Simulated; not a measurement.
SnAu (Yuanjiangite):

```xyz
4
Lattice="4.3140 0.0000 0.0000 -2.1570 3.7360 0.0000 0.0000 0.0000 5.5120" Properties=species:S:1:pos:R:3 pbc="T T T"
Au    0.0000    0.0000    2.7560
Au    0.0000    0.0000    0.0000
Sn    2.1570    1.2453    4.1340
Sn    0.0000    2.4907    1.3780
```

```yaml
Program: an electronic-structure code
Task: relaxation of cell and atoms
Functional: PBE
Dispersion: D3(BJ)
Potentials_or_basis: built-in PAW
Cutoff: "420 eV (not typed: the program's choice for these potentials)"
k_mesh: 7 × 7 × 5
Occupations: fermi-dirac, width 0.05 eV
Spin: no spin polarisation
```

At the start: volume 22.21 Å³/atom.

Problem. Where does the relaxation end?

Solution. It ends after 4 steps and the volume is 22.91 Å³/atom (+3.1 %); space group P6_3/mmc (No. 194, to 0.05 Å).

The path:
```csv
step,energy change (eV),largest force (eV/Å),volume (Å³)
1,0.0000,0.0000,88.84
2,-0.0268,0.0000,91.58
3,-0.0269,0.0000,91.64
4,-0.0279,0.0000,91.64
```

Final structure:
```yaml
crystal:
  lattice:
    - [4.34097, 0.00000, 0.00000]
    - [-2.17048, 3.75939, 0.00000]
    - [0.00000, 0.00000, 5.61512]
  atoms:
    - { symbol: Au, position: [0.00000, 0.00000, 0.50000] }
    - { symbol: Au, position: [0.00000, 0.00000, 0.00000] }
    - { symbol: Sn, position: [0.66667, 0.33333, 0.75000] }
    - { symbol: Sn, position: [0.33333, 0.66667, 0.25000] }
```

Caveat: the plane-wave basis is chosen anew once the cell has moved, so the energies of steps on either side of that aren't comparable.

Time and hardware: the PBE+D3(BJ) cell relaxation behind this (4 atoms in its input) took 11 s of wall time on 2 threads of Intel Xeon Platinum 8259CL (Skylake/Cascade Lake), with a peak memory of 0.49 GiB. Command: `dft run input.yaml --threads 2 --pin off --max-ram 5632MiB --backend cpu --events-out ev --progress --plain --runs-dir out`. The host was shared with other jobs. The program was a development build.
